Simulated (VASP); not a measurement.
# ZrS (Fm-3m) in VASP: further runs

One crystal, ZrS, is run at these levels: PBE; tasks: single point, relaxation of cell and atoms.

All numbers are computed with VASP 6.6.1; they aren't measurements. Logs are shortened: lines on timing, memory, paths and dates and some standing lists are left out, and cuts for length are marked.

**1. The crystal as given**

It takes space group Fm-3m (No. 225, cubic). Conventional cell: a = 5.331 Å, b = 5.331 Å, c = 5.331 Å, α = 90.00°, β = 90.00°, γ = 90.00°. Zr (site symmetry m-3m) is surrounded by 6 S at 2.67 Å. S (site symmetry m-3m) has 6 Zr at 2.67 Å as nearest neighbours.

**2. Single point, PBE**

File INCAR:

```
SYSTEM = ZrS
  ALGO = Fast
  EDIFF = 1E-7
  ENCUT = 520
  GGA = PE
  ISIF = 2
  ISMEAR = 0
  LASPH = .True.
  LCHARG = .False.
  LREAL = .False.
  LWAVE = .False.
  NBANDS = 16
  NELM = 100
  PREC = Accurate
  SIGMA = 0.1
```

File KPOINTS:

```
k-points
0
Gamma
  14 14 14
  0 0 0
```

File POSCAR:

```
ZrS
1.0
    0.0000000000      2.6655331209      2.6655331209
    2.6655331209      0.0000000000      2.6655331209
    2.6655331209      2.6655331209      0.0000000000
Zr S
1 1
Direct
    0.0000000000      0.0000000000      0.0000000000
    0.5000000000      0.5000000000      0.5000000000
```

Potentials or basis: VASP PAW PBE potentials, release 64 (Zr_sv, S).

Started as:

```
cat potpaw_PBE.64/Zr_sv/POTCAR potpaw_PBE.64/S/POTCAR > POTCAR
mpirun -np 1 vasp_std > vasp.out
```

OUTCAR:

```text
SYSTEM = ZrS
   EDIFF = 1E-7
   ENCUT = 520
   GGA = PE
   ISIF = 2
   ISMEAR = 0
   LASPH = .True.
   LREAL = .False.
   NELM = 100
   PREC = Accurate

 ion  position               nearest neighbor table
   1  0.000  0.000  0.000-   2 2.67   2 2.67   2 2.67   2 2.67   2 2.67   2 2.67
   2  0.500  0.500  0.500-   1 2.67   1 2.67   1 2.67   1 2.67   1 2.67   1 2.67

  LATTYP: Found a face centered cubic cell.
 ALAT       =     5.3310662418

  Lattice vectors:

 A1 = (   0.0000000000,   2.6655331209,   2.6655331209)
 A2 = (   2.6655331209,   0.0000000000,   2.6655331209)
 A3 = (   2.6655331209,   2.6655331209,   0.0000000000)

Analysis of symmetry for initial positions (statically):
=====================================================================
 Subroutine PRICEL returns:
 Original cell was already a primitive cell.

 Routine SETGRP: Setting up the symmetry group for a
 face centered cubic supercell.

 Subroutine GETGRP returns: Found 48 space group operations
 (whereof 48 operations were pure point group operations)
 out of a pool of 48 trial point group operations.

The static configuration has the point symmetry O_h .

Analysis of symmetry for dynamics (positions and initial velocities):
=====================================================================
 Subroutine PRICEL returns:
 Original cell was already a primitive cell.

 Routine SETGRP: Setting up the symmetry group for a
 face centered cubic supercell.

 Subroutine GETGRP returns: Found 48 space group operations
 (whereof 48 operations were pure point group operations)
 out of a pool of 48 trial point group operations.

The dynamic configuration has the point symmetry O_h .

 Subroutine INISYM returns: Found 48 space group operations
 (whereof 48 operations are pure point group operations),
 and found     1 'primitive' translations

----------------------------------------------------------------------------------------

                                     Primitive cell

  volume of cell :      37.8776

  direct lattice vectors                    reciprocal lattice vectors
     0.000000000  2.665533121  2.665533121    -0.187579736  0.187579736  0.187579736
     2.665533121  0.000000000  2.665533121     0.187579736 -0.187579736  0.187579736
     2.665533121  2.665533121  0.000000000     0.187579736  0.187579736 -0.187579736

  length of vectors
     3.769633091  3.769633091  3.769633091     0.324897634  0.324897634  0.324897634

  position of ions in fractional coordinates (direct lattice)
     0.000000000  0.000000000  0.000000000
     0.500000000  0.500000000  0.500000000

  ion indices of the primitive-cell ions
   primitive index   ion index
                 1           1
                 2           2

----------------------------------------------------------------------------------------

 KPOINTS: k-points

Automatic generation of k-mesh.
 Grid dimensions read from file:
 generate k-points for:   14   14   14

 Generating k-lattice:

  Cartesian coordinates                     Fractional coordinates (reciprocal lattice)
    -0.013398553  0.013398553  0.013398553     0.071428571  0.000000000  0.000000000
     0.013398553 -0.013398553  0.013398553     0.000000000  0.071428571  0.000000000
     0.013398553  0.013398553 -0.013398553     0.000000000  0.000000000  0.071428571

  Length of vectors
     0.023206974  0.023206974  0.023206974

  Shift w.r.t. Gamma in fractional coordinates (k-lattice)
     0.000000000  0.000000000  0.000000000

 Subroutine IBZKPT returns following result:
 ===========================================

 Found    104 irreducible k-points:

 Following reciprocal coordinates:
            Coordinates               Weight
  0.000000  0.000000  0.000000      1.000000
  0.071429  0.000000  0.000000      8.000000
  0.142857  0.000000  0.000000      8.000000
  0.214286  0.000000  0.000000      8.000000
  0.285714  0.000000  0.000000      8.000000
  0.357143  0.000000  0.000000      8.000000
[... 16 lines left out ...]
  0.214286  0.142857  0.000000     24.000000
  0.285714  0.142857  0.000000     24.000000
 [... further k-points ...]
   k-points           NKPTS =    104   k-points in BZ     NKDIM =    104   number of bands    NBANDS=     16
   number of dos      NEDOS =    301   number of ions     NIONS =      2
   total plane-waves  NPLWV =  21952
   dimension x,y,z NGX =    28 NGY =   28 NGZ =   28
   dimension x,y,z NGXF=    56 NGYF=   56 NGZF=   56
   ions per type =               1   1
   NGX,Y,Z   is equivalent  to a cutoff of  12.35, 12.35, 12.35 a.u.
   NGXF,Y,Z  is equivalent  to a cutoff of  24.70, 24.70, 24.70 a.u.
 SYSTEM =  ZrS
   PREC   = accura    normal or accurate (medium, high low for compatibility)
   ISTART =      0    job   : 0-new  1-cont  2-samecut
   ICHARG =      2    charge: 1-file 2-atom 10-const
   ISPIN  =      1    spin polarized calculation?
   LNONCOLLINEAR =      F non collinear calculations
   LSORBIT =      F    spin-orbit coupling
   LASPH  =      T    aspherical Exc in radial PAW
   ENCUT  =  520.0 eV  38.22 Ry    6.18 a.u.   7.01  7.01  7.01*2*pi/ulx,y,z
   NELM   =    100;   NELMIN=  2; NELMDL= -5     # of ELM steps
   EDIFF  = 0.1E-06   stopping-criterion for ELM
   LREAL  =      F    real-space projection
   EDIFFG = 0.1E-05   stopping-criterion for IOM
   NSW    =      0    number of steps for IOM
   IBRION =     -1    ionic relax: 0-MD 1-quasi-New 2-CG
   NFREE  =      0    steps in history (QN), initial steepest desc. (CG)
   ISIF   =      2    stress and relaxation
   ISYM   =      2    0-nonsym 1-usesym 2-fastsym
   POTIM  = 0.5000    time-step for ionic-motion
   TEBEG  =    0.0;   TEEND  =   0.0 temperature during run
   PSTRESS=    0.0 pullay stress
   NELECT =      18.0000    total number of electrons
   NUPDOWN=      -1.0000    fix difference up-down
   EMIN   =  10.00;   EMAX   =-10.00  energy-range for DOS
   EFERMI =   0.00;   METHOD = LEGACY
   ISMEAR =     0;   SIGMA  =   0.10  broadening in eV -4-tet -1-fermi 0-gaus
   EFERMI_NEDOS =   21; number of points for ismear=-14 and -15
   IALGO  =     68    algorithm
   IMIX   =      4    mixing-type and parameters
     AMIX     =   0.40;   BMIX     =  1.00
     AMIX_MAG =   1.60;   BMIX_MAG =  1.00
  volume/ion in A,a.u.               =      18.94       127.81
  Fermi-wavevector in a.u.,A,eV,Ry     =   1.277531  2.414184 22.205885  1.632086
  Thomas-Fermi vector in A             =   2.410126
   LORBIT       =      0    0 simple, 1 ext, 2 COOP (PROOUT), +10 PAW based schemes
   GGA     = PE    functional components
   LHFCALC =     F    Hartree Fock is set to
   AEXX    =    0.0000 exact exchange contribution
   IVDW    =     0    specifies the selected vdW correction
   LEPSILON=     F    determine dielectric tensor
   LRPA    =     F    only Hartree local field effects (RPA)
 non-spin polarized calculation
 RMM-DIIS sequential band-by-band and
 Gauss-broadening in eV      SIGMA  =   0.10
  energy-cutoff  :      520.00
  volume of cell :       37.88
 maximum number of plane-waves:      1034
   NGX = 13   NGY = 13   NGZ = 13

 number of electron      18.0000002 magnetization

 Free energy of the ion-electron system (eV)
  ---------------------------------------------------
  ext. energy  EPLUGINS =         0.00000000
  ---------------------------------------------------
  free energy    TOTEN  =       -15.36377688 eV

  energy without entropy =      -15.35560041  energy(sigma->0) =      -15.35968865

 E-fermi :  10.1897     XC(G=0): -11.0957

 val. band max:       10.1850192770   @ k =   0.5000   0.1429   0.0000
 cond. band min:      10.1936568526   @ k =   0.2857   0.2143   0.0714
 fundamental gap:      0.0086375756
 Fermi energy:        10.1896629110

 k-point     1 :       0.0000    0.0000    0.0000
  band No.  band energies     occupation
      1     -39.9411      2.00000
      2     -17.9050      2.00000
      3     -17.9050      2.00000
      4     -17.9050      2.00000
      5      -5.4780      2.00000
      6       6.6313      2.00000
[... 8 lines left out ...]
     15      17.3543      0.00000
     16      22.0268      0.00000

 k-point     2 :       0.0714    0.0000    0.0000
  band No.  band energies     occupation
      1     -39.9401      2.00000
      2     -17.9194      2.00000
      3     -17.9063      2.00000
      4     -17.9063      2.00000
      5      -5.4201      2.00000
      6       6.2572      2.00000
[... 8 lines left out ...]
     15      17.5502      0.00000
     16      21.5999      0.00000

 k-point     3 :       0.1429    0.0000    0.0000
  band No.  band energies     occupation
      1     -39.9373      2.00000
      2     -17.9596      2.00000
      3     -17.9099      2.00000
      4     -17.9099      2.00000
      5      -5.2540      2.00000
      6       5.4457      2.00000
[... 8 lines left out ...]
     15      17.9879      0.00000
     16      20.8096      0.00000

 k-point     4 :       0.2143    0.0000    0.0000
  band No.  band energies     occupation
      1     -39.9333      2.00000
      2     -18.0167      2.00000
      3     -17.9150      2.00000
      4     -17.9150      2.00000
      5      -5.0023      2.00000
      6       4.5402      2.00000
[... 8 lines left out ...]
     15      18.0620      0.00000
     16      19.9622      0.00000

 k-point     5 :       0.2857    0.0000    0.0000
  band No.  band energies     occupation
      1     -39.9288      2.00000
      2     -18.0791      2.00000
      3     -17.9208      2.00000
      4     -17.9208      2.00000
      5      -4.7028      2.00000
      6       3.6978      2.00000
[... 8 lines left out ...]
     15      17.8495      0.00000
     16      18.7173      0.00000

 k-point     6 :       0.3571    0.0000    0.0000
  band No.  band energies     occupation
      1     -39.9247      2.00000
      2     -18.1344      2.00000
      3     -17.9259      2.00000
      4     -17.9259      2.00000
      5      -4.4092      2.00000
      6       3.0094      2.00000
[... 8 lines left out ...]
     15      17.5174      0.00000
     16      17.5180      0.00000

 k-point     7 :       0.4286    0.0000    0.0000
  band No.  band energies     occupation
      1     -39.9219      2.00000
      2     -18.1722      2.00000
      3     -17.9295      2.00000
      4     -17.9295      2.00000
      5      -4.1885      2.00000
      6       2.5514      2.00000
[... 8 lines left out ...]
     15      16.5040      0.00000
     16      16.5040      0.00000

 k-point     8 :       0.5000    0.0000    0.0000
  band No.  band energies     occupation
      1     -39.9209      2.00000
      2     -18.1855      2.00000
      3     -17.9308      2.00000
      4     -17.9308      2.00000
      5      -4.1053      2.00000
      6       2.3894      2.00000
[... 8 lines left out ...]
     15      15.9028      0.00000
     16      15.9028      0.00000

 k-point     9 :       0.0714    0.0714    0.0000
  band No.  band energies     occupation
      1     -39.9398      2.00000
      2     -17.9188      2.00000
      3     -17.9094      2.00000
      4     -17.9094      2.00000
      5      -5.4024      2.00000
      6       5.9511      2.00000
[... 8 lines left out ...]
     15      17.6192      0.00000
     16      21.4482      0.00000
[... 172 lines left out ...]
 k-point    19 :      -0.2143    0.0714    0.0000
  band No.  band energies     occupation
      1     -39.9311      2.00000
      2     -18.0388      2.00000
      3     -17.9299      2.00000
      4     -17.9132      2.00000
      5      -4.8774      2.00000
      6       4.1474      2.00000
[... 8 lines left out ...]
     15      18.0081      0.00000
     16      18.9116      0.00000

 k-point    20 :      -0.1429    0.0714    0.0000
  band No.  band energies     occupation
      1     -39.9353      2.00000
      2     -17.9820      2.00000
      3     -17.9223      2.00000
      4     -17.9084      2.00000
      5      -5.1377      2.00000
      6       4.9410      2.00000
[... 8 lines left out ...]
     15      18.2009      0.00000
     16      19.7540      0.00000

 k-point    21 :      -0.0714    0.0714    0.0000
  band No.  band energies     occupation
      1     -39.9385      2.00000
      2     -17.9392      2.00000
      3     -17.9139      2.00000
      4     -17.9059      2.00000
      5      -5.3277      2.00000
      6       5.7059      2.00000
[... 8 lines left out ...]
     15      17.8387      0.00000
     16      20.8163      0.00000

 k-point    22 :       0.1429    0.1429    0.0000
  band No.  band energies     occupation
      1     -39.9361      2.00000
      2     -17.9557      2.00000
      3     -17.9217      2.00000
      4     -17.9217      2.00000
      5      -5.2037      2.00000
      6       4.8578      2.00000
[... 8 lines left out ...]
     15      18.3132      0.00000
     16      20.3521      0.00000

 k-point    23 :       0.2143    0.1429    0.0000
  band No.  band energies     occupation
      1     -39.9331      2.00000
      2     -17.9916      2.00000
      3     -17.9297      2.00000
      4     -17.9268      2.00000
      5      -5.0457      2.00000
      6       4.3472      2.00000
[... 8 lines left out ...]
     15      18.5981      0.00000
     16      19.5795      0.00000

 k-point    24 :       0.2857    0.1429    0.0000
  band No.  band energies     occupation
      1     -39.9292      2.00000
      2     -18.0418      2.00000
      3     -17.9370      2.00000
      4     -17.9323      2.00000
      5      -4.8273      2.00000
      6       3.8581      2.00000
[... 8 lines left out ...]
     15      17.9542      0.00000
     16      18.9060      0.00000

 [... further k-points ...]
[... 5 lines left out ...]
  --------------------------------------------------------------------------------------
  -------------------------------------------------------------------------------------
  Total       -1.6113621     -1.6113621     -1.6113621      0.0000000     -0.0000000      0.0000000
  in kB      -68.1587276    -68.1587276    -68.1587276      0.0000000     -0.0000000      0.0000000
  external PRESSURE =     -68.1587276 kB  Pullay stress =       0.0000000 kB

 VOLUME and BASIS-vectors are now :
 -----------------------------------------------------------------------------
  energy-cutoff  :      520.00
  volume of cell :       37.88
      direct lattice vectors                 reciprocal lattice vectors
     0.000000000  2.665533121  2.665533121    -0.187579736  0.187579736  0.187579736
     2.665533121  0.000000000  2.665533121     0.187579736 -0.187579736  0.187579736
     2.665533121  2.665533121  0.000000000     0.187579736  0.187579736 -0.187579736

 POSITION                                       TOTAL-FORCE (eV/Angst)
 -----------------------------------------------------------------------------------
      0.00000      0.00000      0.00000         0.000000      0.000000      0.000000
      2.66553      2.66553      2.66553         0.000000      0.000000     -0.000000
 -----------------------------------------------------------------------------------
    total drift:                                0.000000      0.000000      0.000000

  FREE ENERGIE OF THE ION-ELECTRON SYSTEM (eV)
  ---------------------------------------------------
  free  energy   TOTEN  =       -15.3637768818 eV

  energy  without entropy=      -15.3556004115  energy(sigma->0) =      -15.35968865
```

Run time: 60 s. Hardware: 1 thread of Intel Xeon Platinum 8488C (Sapphire Rapids), shared host; peak memory 0.19 GiB.

Results:

* Free energy: -15.3638 eV
* Pressure: -6.8 GPa
* Band gap on the k mesh: none (metal or under the smearing width)

**3. Single point, PBE**

This run uses another cell than the first one, of 16.26 Å³/atom, 0.858 times its volume.

File INCAR:

```
PREC = Accurate
ENCUT = 520
EDIFF = 1E-6
ISMEAR = 0
SIGMA = 0.1
LREAL = F
LASPH = T
NELM = 100
ALGO = Normal
ISIF = 2
LWAVE = F
LCHARG = F
GGA = PE
NBANDS = 16
```

File KPOINTS:

```
Automatic mesh
0
Gamma
  14 14 14
```

File POSCAR:

```
ZrS
1.0
    0.0000000000      2.5333542633      2.5333542633
    2.5333542633      0.0000000000      2.5333542633
    2.5333542633      2.5333542633      0.0000000000
Zr S
1 1
Direct
    0.0000000000      0.0000000000      0.0000000000
    0.5000000000      0.5000000000      0.5000000000
```

Potentials or basis: VASP PAW PBE potentials, release 64 (Zr_sv, S).

Started as:

```
cat potpaw_PBE.64/Zr_sv/POTCAR potpaw_PBE.64/S/POTCAR > POTCAR
mpirun -np 1 vasp_std > vasp.out
```

OUTCAR:

```text
PREC = Accurate
   ENCUT = 520
   EDIFF = 1E-6
   ISMEAR = 0
   LREAL = F
   LASPH = T
   NELM = 100
   ISIF = 2
   GGA = PE

 ion  position               nearest neighbor table
   1  0.000  0.000  0.000-   2 2.53   2 2.53   2 2.53   2 2.53   2 2.53   2 2.53
   2  0.500  0.500  0.500-   1 2.53   1 2.53   1 2.53   1 2.53   1 2.53   1 2.53

  LATTYP: Found a face centered cubic cell.
 ALAT       =     5.0667085266

  Lattice vectors:

 A1 = (   0.0000000000,   2.5333542633,   2.5333542633)
 A2 = (   2.5333542633,   0.0000000000,   2.5333542633)
[... 626 lines left out ...]
      4     -15.6885      2.00000
      5      -3.3542      2.00000
      6       5.2317      2.00000
[... 8 lines left out ...]
     15      21.0669      0.00000
     16      21.5999      0.00000

 [... further k-points ...]
[... 5 lines left out ...]
  --------------------------------------------------------------------------------------
  -------------------------------------------------------------------------------------
  Total        3.1642245      3.1642245      3.1642245      0.0000000     -0.0000000     -0.0000000
  in kB      155.9050188    155.9050188    155.9050188      0.0000000     -0.0000000     -0.0000000
  external PRESSURE =     155.9050188 kB  Pullay stress =       0.0000000 kB

 VOLUME and BASIS-vectors are now :
 -----------------------------------------------------------------------------
  energy-cutoff  :      520.00
  volume of cell :       32.52
      direct lattice vectors                 reciprocal lattice vectors
     0.000000000  2.533354263  2.533354263    -0.197366790  0.197366790  0.197366790
     2.533354263  0.000000000  2.533354263     0.197366790 -0.197366790  0.197366790
     2.533354263  2.533354263  0.000000000     0.197366790  0.197366790 -0.197366790

 POSITION                                       TOTAL-FORCE (eV/Angst)
 -----------------------------------------------------------------------------------
      0.00000      0.00000      0.00000         0.000000      0.000000      0.000000
      2.53335      2.53335      2.53335        -0.000000     -0.000000      0.000000
 -----------------------------------------------------------------------------------
    total drift:                                0.000000      0.000000      0.000000

  FREE ENERGIE OF THE ION-ELECTRON SYSTEM (eV)
  ---------------------------------------------------
  free  energy   TOTEN  =       -15.2656740248 eV

  energy  without entropy=      -15.2588787148  energy(sigma->0) =      -15.26227637
```

stdout:

```text
POSCAR found type information on POSCAR ZrS
 POSCAR found :  2 types and       2 ions
 scaLAPACK will be used
 LDA part: xc-table for (Slater+PW92), standard interpolation
 POSCAR, INCAR and KPOINTS ok, starting setup
 FFT: planning ... GRIDC
 FFT: planning ... GRID_SOFT
 FFT: planning ... GRID
 WAVECAR not read
 entering main loop
```

Wall time 28 s (1 thread of Intel Xeon Platinum 8488C (Sapphire Rapids), shared host); peak memory 0.19 GiB.

Results:

| Property | Result |
| --- | --- |
| Free energy | -15.2657 eV |
| Pressure | 15.6 GPa |
| Band gap on the k mesh | none (metal or under the smearing width) |

Caveat: so large a pressure means that the cell lies far from this level's equilibrium, or that cutoff or potentials fall short.

(Continued in part 2 of 2.)
